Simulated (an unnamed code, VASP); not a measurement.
## HgSe in VASP and in the unnamed code

Contents of INCAR:

```
SYSTEM = HgSe
PREC = Accurate ; ENCUT = 600
EDIFF = 1E-6 ; ISMEAR = -1
SIGMA = 0.05 ; LREAL = .FALSE.
LASPH = .TRUE. ; NELM = 80
ALGO = Normal ; ISIF = 3
LWAVE = .FALSE. ; LCHARG = .FALSE.
IBRION = 2 ; NSW = 60
EDIFFG = -0.02
```

The input KPOINTS:

```
regular mesh
0
G
  8 8 8
  0 0 0
```

Contents of POSCAR:

```
HgSe
1.0
    0.0000000000      3.0390000000      3.0390000000
    3.0390000000      0.0000000000      3.0390000000
    3.0390000000      3.0390000000      0.0000000000
Hg Se
1 1
Direct
    0.0000000000      0.0000000000      0.0000000000
    0.7500000000      0.7500000000      0.7500000000
```

Contents of input.yaml:

```yaml
crystal:
  lattice:
    - [0.0, 3.039, 3.039]
    - [3.039, 0.0, 3.039]
    - [3.039, 3.039, 0.0]
  atoms:
    - { symbol: Hg, position: [0.0, 0.0, 0.0] }
    - { symbol: Se, position: [0.75, 0.75, 0.75] }
hamiltonian:
  xc: lda
  pseudopotentials: { kind: paw }
kpoints:
  mp_grid: { grid: [8, 8, 8] }
scf:
  occupations: { method: fermi_dirac, width: 0.05 }
output:
  forces: true
  stress: true
relax:
  f_tol: 0.01
  max_steps: 40
  cell: { stress_tol: 0.05 }
```

Alike in both runs: task relaxation of cell and atoms; functional LDA; k mesh 8 × 8 × 8; occupations fermi-dirac, width 0.05 eV; no spin polarisation.

|  | VASP | unnamed code |
| --- | --- | --- |
| version | VASP 6.6.1 | unnamed code |
| potentials or method | VASP PAW LDA potentials, release 64 (Hg, Se) | unnamed-code PAW |
| plane-wave cutoff (eV) | 600 | 420 |
| valence electrons in the cell | 18 | 36 |

The unnamed code gave:

```
relaxed volume (Å³/atom)                                     : 27.87
relaxed cell length with the largest relative difference (Å) : 4.288
```

**Question.** Which values does VASP return?

**Answer.** Relaxed volume (Å³/atom): 28.07; relaxed cell length with the largest relative difference (Å): 4.298.

The two sets of potentials don't hold the same shells in valence.

Caveats: the relaxation stopped at its first step, so nothing moved (VASP); the plane-wave basis is chosen anew once the cell has moved, so the energies of steps on either side of that aren't comparable (unnamed code); the PAW data sets come from PBE, with cores solved anew for the run's functional, which leaves a small shift of forces and pressure (unnamed code). The runs have no spin-orbit coupling, so splittings on Hg are missing.

Cost of the runs:

|  | VASP | unnamed code |
| --- | --- | --- |
| wall time | not given | 22 s |
| run on | 1 core | 2 threads |
| processor | Intel Xeon Platinum 8259CL (Skylake/Cascade Lake) | Intel Xeon at 2.5 GHz (Skylake/Cascade Lake) |
| launch command | `mpirun -np 1 vasp_std > vasp.out` | `dft run input.yaml --threads 2 --pin off --max-ram 5632MiB --backend cpu --events-out ev --progress --plain --runs-dir out` |

Each run was timed once on a shared host, so it is rough. The unnamed code's time covers its whole relaxation, of 4 steps. The unnamed code was a development build. These times show the scale of the cost.
